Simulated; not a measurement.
**InGaO3: pressure against volume**

InGaO3, P6_3/mmc, a = 3.365 Å, c = 12.208 Å. The structure is a COD entry; whether it is the stable form wasn't checked. The program: PBE, PAW, 420 eV, Γ-centred 9×9×4 mesh on 10 atoms, Gaussian smearing 0.02 eV; no spin polarisation. Shape and atoms are relaxed at each volume; pressure is positive in compression.

| V (Å³/atom) | P (GPa) |
| --- | --- |
| 10.536 | 28.88 |
| 10.895 | 19.74 |
| 11.254 | 12.03 |
| 11.613 | 5.51 |
| 11.973 | 0.01 |
| 12.332 | -4.64 |
| 12.691 | -8.56 |
| 13.170 | ? |

Question: Take V0 = 11.973 Å³/atom, count pressures from its P0 = 0.01 GPa, fit the third-order Birch–Murnaghan form to the other rows, and predict the missing pressure.

Answer: With the Eulerian strain f = ½[(V0/V)^(2/3) − 1] and y = (P − P0)/[3f(1 + 2f)^(5/2)], the form is the line y = B0 + 1.5 B0 (B0′ − 4) f. Rows (f, y): 0.04449, 174.8; 0.03246, 173.1; 0.02108, 171.4; 0.01028, 169.5; -0.00975, 167.0; -0.01904, 165.3. Means f = 0.01325, y = 170.18; Σ(Δf)² = 0.002987, ΣΔfΔy = 0.4427; the slope is their ratio. y = 168.2 + 148.2 f GPa, so B0 = 168.2 GPa and B0′ = 4 + 2 × (148.2)/(3 × 168.2) = 4.59. At V = 13.170, f = -0.03077, y = 163.64 and P = -12.88 GPa. The run gave -12.83 GPa, so the fit is 0.05 GPa too low, a small miss on the scale of the series. The form still works here, 22 % of the fitted range beyond its end.

Cost: 8 runs of about 6.5 core-minutes in all, on Arm Neoverse V2 (shared hosts).